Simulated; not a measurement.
# ZrB (Fm-3m): notebook

One crystal, ZrB, is run at these levels: PBE; tasks: single point.

Everything below comes from runs of the program. Logs are shortened: lines on timing, memory, paths and dates and some standing lists are left out, and cuts for length are marked.

## 1. The crystal as given

The structure is cubic, space group Fm-3m (No. 225). Conventional cell: a = 4.650 Å, b = 4.650 Å, c = 4.650 Å, α = 90.00°, β = 90.00°, γ = 90.00°. Zr (site symmetry m-3m) is surrounded by 6 B at 2.33 Å. B (site symmetry m-3m) has 6 Zr at 2.33 Å as nearest neighbours.

## 2. Single point, PBE

Input file input.yaml:

```yaml
crystal:
  lattice:
    - [0.0, 2.325, 2.325]
    - [2.325, 0.0, 2.325]
    - [2.325, 2.325, 0.0]
  atoms:
    - { symbol: Zr, position: [0.0, 0.0, 0.0] }
    - { symbol: B, position: [0.5, 0.5, 0.5] }
hamiltonian:
  xc: pbe
  pseudopotentials: { kind: paw }
kpoints:
  mp_grid: { grid: [10, 10, 10] }
scf:
  occupations: { method: gaussian, width: 0.02 }
output:
  forces: true
  stress: true
  eigenvalues: true
```

Potentials or basis: built-in PAW.

Started as:

```bash
dft run input.yaml --threads 2 --pin off --max-ram 5632MiB --backend cpu --events-out ev --progress --plain --runs-dir out
```

Output:

```text
Warning: RAYON_NUM_THREADS=2 ignored (pool sized by the plan → 2); use --threads N
Engine: dft, x86_64-unknown-linux-gnu
Pseudopotentials: kind: paw
Pseudopotential: Zr, paw, valence charge 12, recommended cutoff 420 eV (normal), Zr.paw
Pseudopotential: B, paw, valence charge 3, recommended cutoff 420 eV (normal), B.paw
Functional definition: PBE
  parameter kappa = 0.804
  parameter beta = 0.06672455060314922
  exchange = pbe_x(kappa = kappa, mu = beta*pi^2/3)
  correlation = pbe_c(beta = beta)
Crystal: 2 atoms, lattice volume = 25.136 Å³
Basis set: ecut = 420 eV, 531 PW (Γ), exchange–correlation on 48×48×48 points (8 copies of the dense FFT grid, shifted against one another)
Bands: 12, of which v1, the nominal top of the filled ones, is band 8 counted from 1 (7 counted from 0)
Symmetry: 48 space group operations
Space group: Fm-3m (ITA 225), of the structure as read, at distance tolerance 2.9e-5 Å
k-points: 47 of 1000
Non-local potential: Zr, projectors of the file, l = 0: 3, l = 1: 2, l = 2: 2, l = 3: 2
Non-local potential: B, projectors of the file, l = 0: 2, l = 1: 2, l = 2: 1
PAW form: soft (Blöchl's): semilocal exchange-correlation on the pseudo side does not see the compensation charge
PAW one-centre angular grid: Zr, 590 points (default); XC on 64 Gauss nodes
PAW one-centre angular grid: B, 110 points (default); XC on 64 Gauss nodes
Initial density: superposition of atomic densities (neutral atoms: chi_scale 0, normalization atom), corrected by the library's trained network
Initial wavefunctions: pseudopotential atomic-orbital guess
Functional: x = pbe(κ = 0.804, μ = 0.2195149727645171), c = pbe(β = 0.06672455060314922)
SCF iter   1: F=—  HF=-4340.119641 eV  |F-HF|=—  |Δ(HF+E_count)|=         —  Δρ=3.88e-3  dr2=3.59e-3  ethr=1.77e-3  ⟨swp⟩=5.7  Hψ=2899  notcnv=0
preconditioner: auto → none  [insulator: Δε(μ)=0.072 eV  Ē_g=18.345 eV  σ=0.020 eV  W_gap=0.83  n_scr=8 (ndim 8)  ℏωp=26.7 eV  f_vac=0.000  D(μ)=1.70/eV (n_scr^D=14)  ε∞_Penn≈3.1]
SCF iter   2: F=—  HF=-4340.118826 eV  |F-HF|=—  |Δ(HF+E_count)|=   8.15e-4  Δρ=1.69e-3  dr2=4.92e-4  ethr=2.39e-5  ⟨swp⟩=2.7  Hψ=1337  notcnv=0  defer=28
SCF iter   3: F=—  HF=-4340.118791 eV  |F-HF|=—  |Δ(HF+E_count)|=   3.43e-5  Δρ=4.19e-4  dr2=3.99e-5  ethr=3.28e-6  ⟨swp⟩=2.1  Hψ=700  notcnv=0  defer=28
SCF iter   4: F=—  HF=-4340.118788 eV  |F-HF|=—  |Δ(HF+E_count)|=   3.31e-6  Δρ=1.11e-4  dr2=3.64e-6  ethr=2.66e-7  ⟨swp⟩=2.1  Hψ=721  notcnv=0  defer=28
iter 5 did not close the SCF: its close was put off for the readings that it lacked (scf_convergence_deferred on its scf_iter line)
SCF iter   5: F=-4340.118787 eV  HF=-4340.118787 eV  |F-HF|=1.11e-8  |Δ(HF+E_count)|=   8.06e-7  Δρ=2.27e-5  dr2=4.61e-8  ethr=2.43e-8  ⟨swp⟩=2.1  Hψ=693  notcnv=0  defer=28
SCF iter   6: F=-4340.118787 eV  HF=-4340.118787 eV  |F-HF|=1.39e-10  |Δ(HF+E_count)|=   2.38e-8  Δρ=1.36e-6  dr2=3.61e-10  ethr=3.07e-10  ⟨swp⟩=3.6  Hψ=2195  notcnv=0
SCF 1 converged in 6 iterations: F = -4340.118787 eV  dr2 = 3.61e-10
SCF converged after 6 iterations
Free energy (F): -4340.118787 eV
Harris-Foulkes:  -4340.118787 eV  (|F-HF|=1.39e-10)
Internal energy: -4340.118446 eV  (E = F + TS)
E sigma→0 (E₀):  -4340.118616 eV
Entropy (-TS):   -0.000342 eV (-0.171 meV/atom)
Fermi energy:    14.552704 eV
--- Per-component energies (eV) ---
  E_band       = -41.915709
  E_kinetic    = 388.570945
  E_local      = -561.295140  (includes V_loc(G=0)·N_el)
  E_nonlocal   = 92.670130
  E_hartree    = 177.340068
  E_xc         = -196.876386
  E_vxc        = -233.194554  (∫ρ·V_xc dr)
  E_paw        = -3032.901557  (= ΣΔE_a)
  E_vpaw       = -83.346914  (= ΣTr[D̂ρ^β])
  E_aug_tail   = 0.000018  (compensation charges beyond the density's cutoff)
  E_ewald      = -1207.626524
  E_smearing   = -0.000342  (= −TS)
  E_closure    = 0.000000  (closes the sum)
  Σ components = -4340.118787   (vs F -4340.118787, Δ=0.00e0)
--- Forces (eV/Å), atoms counted from 1 ---
  atom   1  Zr    -0.00000000     0.00000000    -0.00000000
  atom   2  B      0.00000000     0.00000000     0.00000000
  max |Σ_I F_I| component: 5.75e-31 eV/Å
--- Stress (GPa, compression-positive) ---
       34.451096       0.000000      -0.000000
        0.000000      34.451096      -0.000000
       -0.000000      -0.000000      34.451096
  P = ⅓ Tr σ = 34.4511 GPa (344.511 kbar)
--- Band table (eV; the first three rows and the last of 47) ---
  k-point 0: bands = ["-32.1991", "-9.9461", "-9.9461", "-9.9461", "6.2254", "16.4860", "16.4860", "16.4860", "18.2623", "18.2623", "18.3594", "18.3594"]
  k-point 1: bands = ["-32.1877", "-10.0445", "-9.9552", "-9.9552", "6.4979", "15.7133", "16.1786", "16.1786", "17.1560", "17.1560", "18.7375", "20.3107"]
  k-point 2: bands = ["-32.1578", "-10.2942", "-9.9788", "-9.9788", "7.2474", "14.3615", "14.9596", "14.9596", "17.6732", "17.6732", "19.2140", "22.5615"]
  k-point 46: bands = ["-32.0376", "-10.6280", "-10.4652", "-10.2889", "8.9209", "13.4763", "13.7435", "13.8620", "18.9823", "20.4600", "21.5096", "22.7163"]
```

Wall time 0.51 s (2 threads of Intel Xeon Platinum 8488C (Sapphire Rapids), shared host); peak memory 0.36 GiB.

Results:

```yaml
Free_energy: -4340.1188 eV
Pressure: 34.5 GPa
Band_gap_on_the_k_mesh: none (metal or under the smearing width)
```

Caveat: the pressure on the cell as given is tens of GPa.

## 3. Single point, PBE

Changes to input.yaml since step 2:

```diff
@@ -14,3 +14,3 @@
 scf:
-  occupations: { method: gaussian, width: 0.02 }
+  occupations: { method: gaussian, width: 0.021 }
 output:
@@ -19 +19,5 @@
   eigenvalues: true
+  write_density: true
+  write_potential: true
+  elf: true
+  volumetric_format: npy
```

Potentials or basis: built-in PAW.

Started as:

```bash
dft run input.yaml --threads 2 --pin off --max-ram 5632MiB --backend cpu --events-out ev --progress --plain --runs-dir out
```

Output:

```text
Warning: RAYON_NUM_THREADS=2 ignored (pool sized by the plan → 2); use --threads N
[... 9 set-up lines as earlier in the session ...]
Crystal: 2 atoms, lattice volume = 25.136 Å³
Basis set: ecut = 420 eV, 531 PW (Γ), exchange–correlation on 48×48×48 points (8 copies of the dense FFT grid, shifted against one another)
Bands: 12, of which v1, the nominal top of the filled ones, is band 8 counted from 1 (7 counted from 0)
[... 2 set-up lines as earlier in the session ...]
k-points: 47 of 1000
[... 8 set-up lines as earlier in the session ...]
SCF iter   1: F=—  HF=-4340.119658 eV  |F-HF|=—  |Δ(HF+E_count)|=         —  Δρ=3.88e-3  dr2=3.59e-3  ethr=1.77e-3  ⟨swp⟩=5.7  Hψ=2895  notcnv=0
preconditioner: auto → none  [insulator: Δε(μ)=0.072 eV  Ē_g=18.345 eV  σ=0.021 eV  W_gap=0.83  n_scr=8 (ndim 8)  ℏωp=26.7 eV  f_vac=0.000  D(μ)=1.62/eV (n_scr^D=14)  ε∞_Penn≈3.1]
SCF iter   2: F=—  HF=-4340.118843 eV  |F-HF|=—  |Δ(HF+E_count)|=   8.15e-4  Δρ=1.69e-3  dr2=4.91e-4  ethr=2.39e-5  ⟨swp⟩=2.7  Hψ=1334  notcnv=0  defer=28
SCF iter   3: F=—  HF=-4340.118808 eV  |F-HF|=—  |Δ(HF+E_count)|=   3.44e-5  Δρ=4.20e-4  dr2=4.00e-5  ethr=3.28e-6  ⟨swp⟩=2.1  Hψ=700  notcnv=0  defer=28
SCF iter   4: F=—  HF=-4340.118805 eV  |F-HF|=—  |Δ(HF+E_count)|=   3.11e-6  Δρ=1.12e-4  dr2=3.65e-6  ethr=2.67e-7  ⟨swp⟩=2.1  Hψ=721  notcnv=0  defer=28
iter 5 did not close the SCF: its close was put off for the readings that it lacked (scf_convergence_deferred on its scf_iter line)
SCF iter   5: F=-4340.118804 eV  HF=-4340.118804 eV  |F-HF|=1.11e-8  |Δ(HF+E_count)|=   8.09e-7  Δρ=2.27e-5  dr2=4.63e-8  ethr=2.44e-8  ⟨swp⟩=2.1  Hψ=699  notcnv=0  defer=28
SCF iter   6: F=-4340.118804 eV  HF=-4340.118804 eV  |F-HF|=1.27e-10  |Δ(HF+E_count)|=   2.36e-8  Δρ=1.34e-6  dr2=3.44e-10  ethr=3.09e-10  ⟨swp⟩=6.4  Hψ=3133  notcnv=0
SCF 1 converged in 6 iterations: F = -4340.118804 eV  dr2 = 3.44e-10
SCF converged after 6 iterations
Free energy (F): -4340.118804 eV
Harris-Foulkes:  -4340.118804 eV  (|F-HF|=1.27e-10)
Internal energy: -4340.118443 eV  (E = F + TS)
E sigma→0 (E₀):  -4340.118624 eV
Entropy (-TS):   -0.000361 eV (-0.181 meV/atom)
Fermi energy:    14.552052 eV
--- Per-component energies (eV) ---
  E_band       = -41.915683
  E_kinetic    = 388.571034
  E_local      = -561.295211  (includes V_loc(G=0)·N_el)
  E_nonlocal   = 92.670115
  E_hartree    = 177.340087
  E_xc         = -196.876404
  E_vxc        = -233.194577  (∫ρ·V_xc dr)
  E_paw        = -3032.901559  (= ΣΔE_a)
  E_vpaw       = -83.346915  (= ΣTr[D̂ρ^β])
  E_aug_tail   = 0.000018  (compensation charges beyond the density's cutoff)
  E_ewald      = -1207.626524
  E_smearing   = -0.000361  (= −TS)
  E_closure    = 0.000000  (closes the sum)
  Σ components = -4340.118804   (vs F -4340.118804, Δ=0.00e0)
--- Forces (eV/Å), atoms counted from 1 ---
  atom   1  Zr    -0.00000000     0.00000000     0.00000000
  atom   2  B      0.00000000     0.00000000    -0.00000000
  max |Σ_I F_I| component: 2.56e-30 eV/Å
--- Stress (GPa, compression-positive) ---
       34.451316       0.000000      -0.000000
        0.000000      34.451316      -0.000000
        0.000000       0.000000      34.451316
  P = ⅓ Tr σ = 34.4513 GPa (344.513 kbar)
--- Band table (eV; the first three rows and the last of 47) ---
  k-point 0: bands = ["-32.1991", "-9.9461", "-9.9461", "-9.9461", "6.2254", "16.4860", "16.4860", "16.4860", "18.2623", "18.2623", "18.3594", "18.3594"]
  k-point 1: bands = ["-32.1877", "-10.0445", "-9.9552", "-9.9552", "6.4979", "15.7133", "16.1786", "16.1786", "17.1560", "17.1560", "18.7375", "20.3107"]
  k-point 2: bands = ["-32.1578", "-10.2942", "-9.9788", "-9.9788", "7.2474", "14.3615", "14.9596", "14.9596", "17.6732", "17.6732", "19.2141", "22.5615"]
  k-point 46: bands = ["-32.0376", "-10.6280", "-10.4652", "-10.2889", "8.9209", "13.4763", "13.7435", "13.8620", "18.9824", "20.4600", "21.5096", "22.7163"]
```

rho_z.tsv:

```text
# z_ang	rho[e/angstrom^3]
# format = dft-planar-average/11
# lattice	0.000000000	2.325000000	2.325000000
# lattice	2.325000000	0.000000000	2.325000000
# lattice	2.325000000	2.325000000	0.000000000
# sites	2
# site	40	0.000000000	0.000000000	0.000000000
# site	5	2.325000000	2.325000000	2.325000000
0.000000	9.459368e-1
0.137002	9.384242e-1
0.274004	9.089725e-1
0.411006	8.455651e-1
0.548008	7.475910e-1
0.685010	6.323293e-1
[... 16 lines left out ...]
3.014043	9.089725e-1
3.151045	9.384242e-1
```

It took 0.62 s on 2 threads of Intel Xeon Platinum 8488C (Sapphire Rapids), shared host; peak memory 0.35 GiB.

Results:

```
Free energy            : -4340.1188 eV
Pressure               : 34.5 GPa
Band gap on the k mesh : none (metal or under the smearing width)
```

Levels at points of the mesh, in eV from the Fermi level:
```csv
k point,band 6,band 7,band 8,band 9,band 10,band 11
"(0.00, 0.00, 0.00)",1.93,1.93,1.93,3.71,3.71,3.81
"(0.00, 0.00, -0.50)",-3.61,-1.41,-1.41,5.78,5.78,7.38
"(0.00, -0.50, -0.50)",-1.11,-0.30,2.54,2.54,5.49,6.95
```

Caveat: the pressure on the cell as given is tens of GPa.

## 4. Single point, PBE

Changes to input.yaml since step 3:

```diff
@@ -14,3 +14,3 @@
 scf:
-  occupations: { method: gaussian, width: 0.021 }
+  occupations: { method: gaussian, width: 0.022 }
 output:
```

Potentials or basis: built-in PAW.

Started as:

```bash
dft run input.yaml --threads 2 --pin off --max-ram 5632MiB --backend cpu --events-out ev --progress --plain --runs-dir out
```

Output:

```text
Warning: RAYON_NUM_THREADS=2 ignored (pool sized by the plan → 2); use --threads N
[... 9 set-up lines as earlier in the session ...]
Crystal: 2 atoms, lattice volume = 25.136 Å³
Basis set: ecut = 420 eV, 531 PW (Γ), exchange–correlation on 48×48×48 points (8 copies of the dense FFT grid, shifted against one another)
Bands: 12, of which v1, the nominal top of the filled ones, is band 8 counted from 1 (7 counted from 0)
[... 2 set-up lines as earlier in the session ...]
k-points: 47 of 1000
[... 8 set-up lines as earlier in the session ...]
SCF iter   1: F=—  HF=-4340.119675 eV  |F-HF|=—  |Δ(HF+E_count)|=         —  Δρ=3.88e-3  dr2=3.59e-3  ethr=1.77e-3  ⟨swp⟩=5.6  Hψ=2886  notcnv=0
preconditioner: auto → none  [insulator: Δε(μ)=0.072 eV  Ē_g=18.345 eV  σ=0.022 eV  W_gap=0.83  n_scr=8 (ndim 8)  ℏωp=26.7 eV  f_vac=0.000  D(μ)=1.55/eV (n_scr^D=14)  ε∞_Penn≈3.1]
SCF iter   2: F=—  HF=-4340.118860 eV  |F-HF|=—  |Δ(HF+E_count)|=   8.15e-4  Δρ=1.69e-3  dr2=4.91e-4  ethr=2.39e-5  ⟨swp⟩=2.7  Hψ=1329  notcnv=0  defer=28
SCF iter   3: F=—  HF=-4340.118826 eV  |F-HF|=—  |Δ(HF+E_count)|=   3.41e-5  Δρ=4.20e-4  dr2=4.02e-5  ethr=3.27e-6  ⟨swp⟩=2.2  Hψ=705  notcnv=0  defer=28
SCF iter   4: F=—  HF=-4340.118822 eV  |F-HF|=—  |Δ(HF+E_count)|=   3.45e-6  Δρ=1.11e-4  dr2=3.65e-6  ethr=2.68e-7  ⟨swp⟩=2.1  Hψ=721  notcnv=0  defer=28
iter 5 did not close the SCF: its close was put off for the readings that it lacked (scf_convergence_deferred on its scf_iter line)
SCF iter   5: F=-4340.118822 eV  HF=-4340.118822 eV  |F-HF|=1.15e-8  |Δ(HF+E_count)|=   8.06e-7  Δρ=2.27e-5  dr2=4.60e-8  ethr=2.43e-8  ⟨swp⟩=2.1  Hψ=696  notcnv=0  defer=28
SCF iter   6: F=-4340.118822 eV  HF=-4340.118822 eV  |F-HF|=9.28e-11  |Δ(HF+E_count)|=   2.41e-8  Δρ=1.30e-6  dr2=3.03e-10  ethr=3.07e-10  ⟨swp⟩=6.4  Hψ=3136  notcnv=0
SCF 1 converged in 6 iterations: F = -4340.118822 eV  dr2 = 3.03e-10
SCF converged after 6 iterations
Free energy (F): -4340.118822 eV
Harris-Foulkes:  -4340.118822 eV  (|F-HF|=9.28e-11)
Internal energy: -4340.118439 eV  (E = F + TS)
E sigma→0 (E₀):  -4340.118630 eV
Entropy (-TS):   -0.000382 eV (-0.191 meV/atom)
Fermi energy:    14.551422 eV
--- Per-component energies (eV) ---
  E_band       = -41.915636
  E_kinetic    = 388.571175
  E_local      = -561.295316  (includes V_loc(G=0)·N_el)
  E_nonlocal   = 92.670089
  E_hartree    = 177.340111
  E_xc         = -196.876434
  E_vxc        = -233.194613  (∫ρ·V_xc dr)
  E_paw        = -3032.901560  (= ΣΔE_a)
  E_vpaw       = -83.346917  (= ΣTr[D̂ρ^β])
  E_aug_tail   = 0.000018  (compensation charges beyond the density's cutoff)
  E_ewald      = -1207.626524
  E_smearing   = -0.000382  (= −TS)
  E_closure    = 0.000000  (closes the sum)
  Σ components = -4340.118822   (vs F -4340.118822, Δ=0.00e0)
--- Forces (eV/Å), atoms counted from 1 ---
  atom   1  Zr    -0.00000000     0.00000000    -0.00000000
  atom   2  B      0.00000000    -0.00000000    -0.00000000
  max |Σ_I F_I| component: 2.37e-30 eV/Å
--- Stress (GPa, compression-positive) ---
       34.451674       0.000000      -0.000000
       -0.000000      34.451674      -0.000000
       -0.000000      -0.000000      34.451674
  P = ⅓ Tr σ = 34.4517 GPa (344.517 kbar)
--- Band table (eV; the first three rows and the last of 47) ---
  k-point 0: bands = ["-32.1991", "-9.9461", "-9.9461", "-9.9461", "6.2254", "16.4860", "16.4860", "16.4860", "18.2623", "18.2623", "18.3595", "18.3595"]
  k-point 1: bands = ["-32.1878", "-10.0445", "-9.9552", "-9.9552", "6.4979", "15.7133", "16.1786", "16.1786", "17.1560", "17.1560", "18.7375", "20.3107"]
  k-point 2: bands = ["-32.1578", "-10.2942", "-9.9788", "-9.9788", "7.2474", "14.3615", "14.9597", "14.9597", "17.6732", "17.6732", "19.2141", "22.5616"]
  k-point 46: bands = ["-32.0377", "-10.6280", "-10.4653", "-10.2889", "8.9209", "13.4763", "13.7435", "13.8620", "18.9824", "20.4600", "21.5096", "22.7163"]
```

v_z.tsv:

```text
# z_ang	v_es[eV]	v_tot[eV]
# format = dft-planar-average/11
# xc	pbe
# density_cutoff_ev	1680
# datasets	Zr=:simpson_from_first_knot:soft	B=:simpson_from_first_knot:soft
# lattice	0.000000000	2.325000000	2.325000000
# lattice	2.325000000	0.000000000	2.325000000
# lattice	2.325000000	2.325000000	0.000000000
# sites	2
# site	40	0.000000000	0.000000000	0.000000000
# site	5	2.325000000	2.325000000	2.325000000
0.000000	-1.028491e0	-1.444625e1
0.137002	-6.687683e-1	-1.405641e1
0.274004	3.667962e-1	-1.291922e1
0.411006	1.950918e0	-1.114380e1
0.548008	3.907100e0	-8.907161e0
0.685010	5.990972e0	-6.478646e0
[... 16 lines left out ...]
3.014043	3.667962e-1	-1.291922e1
3.151045	-6.687683e-1	-1.405641e1
```

It took 0.62 s on 2 threads of Intel Xeon Platinum 8488C (Sapphire Rapids), shared host; peak memory 0.36 GiB.

Results:

| Quantity | Value |
| --- | --- |
| Free energy | -4340.1188 eV |
| Pressure | 34.5 GPa |
| Band gap on the k mesh | none (metal or under the smearing width) |

Levels at points of the mesh, in eV from the Fermi level:
```
             k point  band 5  band 6  band 7  band 8  band 9  band 10  band 11  band 12
  (0.00, 0.00, 0.00)   -8.33    1.93    1.93    1.93    3.71     3.71     3.81     3.81
 (0.00, 0.00, -0.50)   -4.19   -3.61   -1.41   -1.41    5.78     5.78     7.38     8.26
(0.00, -0.50, -0.50)   -6.50   -1.11   -0.30    2.54    2.54     5.49     6.95     6.95
```

Caveat: the pressure on the cell as given is tens of GPa.

[end of part 1 of 2]
